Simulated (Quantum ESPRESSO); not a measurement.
# Zr (P6_3/mmc) in Quantum ESPRESSO: notebook, part 2 of 2

Quantum ESPRESSO 7.5. Earlier steps stand in the parts before.

## Step 5: Single point, LDA, 22.82 Å³/atom

The input, pw.in:

```
&CONTROL
  calculation = 'scf'
  prefix = 'pwscf'
  outdir = './tmp'
  pseudo_dir = './pseudo'
  tprnfor = .true.
  tstress = .true.
  disk_io = 'nowf'
/
&SYSTEM
  ibrav = 0
  nat = 2
  ntyp = 1
  ecutwfc = 45
  ecutrho = 360
  nbnd = 19
  occupations = 'smearing'
  smearing = 'fd'
  degauss = 0.00367493
/
&ELECTRONS
  conv_thr = 4d-10
  electron_maxstep = 120
  mixing_beta = 0.5
/
ATOMIC_SPECIES
Zr    91.2240 zr_lda_v1.uspp.F.UPF
CELL_PARAMETERS angstrom
   3.2103080712    0.0000000000    0.0000000000
  -1.6051540356    2.7802083436    0.0000000000
   0.0000000000    0.0000000000    5.1124553350
ATOMIC_POSITIONS crystal
Zr     0.6666666667    0.3333333333    0.7500000000
Zr     0.3333333333    0.6666666667    0.2500000000
K_POINTS automatic
9 9 5 0 0 0
```

Run with:

```bash
> OMP_NUM_THREADS=1 mpirun -n 2 pw.x -nk 2 -in pw.in > pw.out
```

Hardware: 2 MPI ranks of Arm Neoverse V2, shared host.

Results (log left out):

| Quantity | Value |
| --- | --- |
| Free energy | -2701.9701 eV |
| Pressure | -4.3 GPa |
| Band gap on the k mesh | none (metal or under the smearing width) |

## Step 6: Single point, LDA, 23.28 Å³/atom

Changes to pw.in since step 5:

```diff
@@ -28,5 +28,5 @@
 CELL_PARAMETERS angstrom
-   3.2103080712    0.0000000000    0.0000000000
-  -1.6051540356    2.7802083436    0.0000000000
-   0.0000000000    0.0000000000    5.1124553350
+   3.2320000000    0.0000000000    0.0000000000
+  -1.6160000000    2.7989941050    0.0000000000
+   0.0000000000    0.0000000000    5.1470000000
 ATOMIC_POSITIONS crystal
```

Potentials or basis: GBRV 1.5 LDA.

Run with:

```bash
> OMP_NUM_THREADS=1 mpirun -n 2 pw.x -nk 2 -in pw.in > pw.out
```

Hardware: 2 MPI ranks of Arm Neoverse V2, shared host.

The run converged. Its results:

* Free energy: -2701.9399 eV
* Pressure: -6.1 GPa
* Band gap on the k mesh: none (metal or under the smearing width)

## Step 7: Single point, LDA, 23.75 Å³/atom

Changes to pw.in since step 6:

```diff
@@ -28,5 +28,5 @@
 CELL_PARAMETERS angstrom
-   3.2320000000    0.0000000000    0.0000000000
-  -1.6160000000    2.7989941050    0.0000000000
-   0.0000000000    0.0000000000    5.1470000000
+   3.2534045973    0.0000000000    0.0000000000
+  -1.6267022986    2.8175310300    0.0000000000
+   0.0000000000    0.0000000000    5.1810870861
 ATOMIC_POSITIONS crystal
```

Run with:

```bash
> OMP_NUM_THREADS=1 mpirun -n 2 pw.x -nk 2 -in pw.in > pw.out
```

It converged, with:

| Quantity | Value |
| --- | --- |
| Free energy | -2701.9000 eV |
| Pressure | -7.7 GPa |
| Band gap on the k mesh | none (metal or under the smearing width) |

## Step 8: Single point, LDA, 24.21 Å³/atom

Changes to pw.in since step 7:

```diff
@@ -28,5 +28,5 @@
 CELL_PARAMETERS angstrom
-   3.2534045973    0.0000000000    0.0000000000
-  -1.6267022986    2.8175310300    0.0000000000
-   0.0000000000    0.0000000000    5.1810870861
+   3.2745311931    0.0000000000    0.0000000000
+  -1.6372655966    2.8358271987    0.0000000000
+   0.0000000000    0.0000000000    5.2147314515
 ATOMIC_POSITIONS crystal
```

Run with:

```bash
> OMP_NUM_THREADS=1 mpirun -n 2 pw.x -nk 2 -in pw.in > pw.out
```

Hardware: 2 MPI ranks of Arm Neoverse V2, shared host.

The run converged. Its results:

```yaml
Free_energy: -2701.8511 eV
Pressure: -9.2 GPa
Band_gap_on_the_k_mesh: none (metal or under the smearing width)
```

## Step 9: Single point, LDA, 24.68 Å³/atom

Changes to pw.in since step 8:

```diff
@@ -28,5 +28,5 @@
 CELL_PARAMETERS angstrom
-   3.2745311931    0.0000000000    0.0000000000
-  -1.6372655966    2.8358271987    0.0000000000
-   0.0000000000    0.0000000000    5.2147314515
+   3.2953886421    0.0000000000    0.0000000000
+  -1.6476943210    2.8538902793    0.0000000000
+   0.0000000000    0.0000000000    5.2479471970
 ATOMIC_POSITIONS crystal
```

Potentials or basis: GBRV 1.5 LDA.

Run with:

```bash
> OMP_NUM_THREADS=1 mpirun -n 2 pw.x -nk 2 -in pw.in > pw.out
```

The run converged. Its results:

```
Free energy            : -2701.7940 eV
Pressure               : -10.5 GPa
Band gap on the k mesh : none (metal or under the smearing width)
```

## Step 10: Equation of state, LDA

No new run: the results of the series are fitted here.

What came out:

```
Equilibrium volume                        : 21.84 Å³/atom (rough: see the caveat)
Bulk modulus at fixed shape and positions : 105 GPa (rough)
```

Energy against volume, from the lowest point:
```
volume (Å³/atom)  energy (meV/atom)
          21.884               0.00
          22.350               3.79
          22.815              13.48
          23.281              28.55
          23.746              48.53
          24.212              72.94
          24.678             101.50
```

Caveat: the minimum lies near or beyond the end of the volumes run; the cell was scaled at fixed shape and fractional positions, which overstates the stiffness of a crystal with free parameters, most of all of layers and chains.

## Step 11: For comparison

An earlier run on the cell as given: functional PBEsol; potentials or basis GBRV 1.5 PBEsol; cutoff 612 eV; density cutoff 4898 eV; k mesh 9 × 9 × 5; occupations fermi-dirac, width 0.05 eV; no spin polarisation.

* Pressure: -3.3 GPa
* Band gap on the k mesh: none (metal or under the smearing width)

## Step 12: The runs side by side

| task | level | potentials or basis | form of the LDA correlation | gap on the mesh (eV) | pressure (GPa) |
| --- | --- | --- | --- | --- | --- |
| band structure | PBEsol | GBRV 1.5 PBEsol | - | none | -3.3 |
| equation of state | LDA | GBRV 1.5 LDA | PZ81 | - | - |
| single point | PBEsol | GBRV 1.5 PBEsol | - | none | -3.3 |

Alike in all rows: no spin polarisation; cell as given; k mesh 9 × 9 × 5; cutoff (eV) 612; smearing fermi-dirac 0.05 eV.

Caveats: the minimum lies near or beyond the end of the volumes run (some runs); the cell was scaled at fixed shape and fractional positions, which overstates the stiffness of a crystal with free parameters, most of all of layers and chains (some runs).

Absolute energies hang on the potentials; compare differences alone.
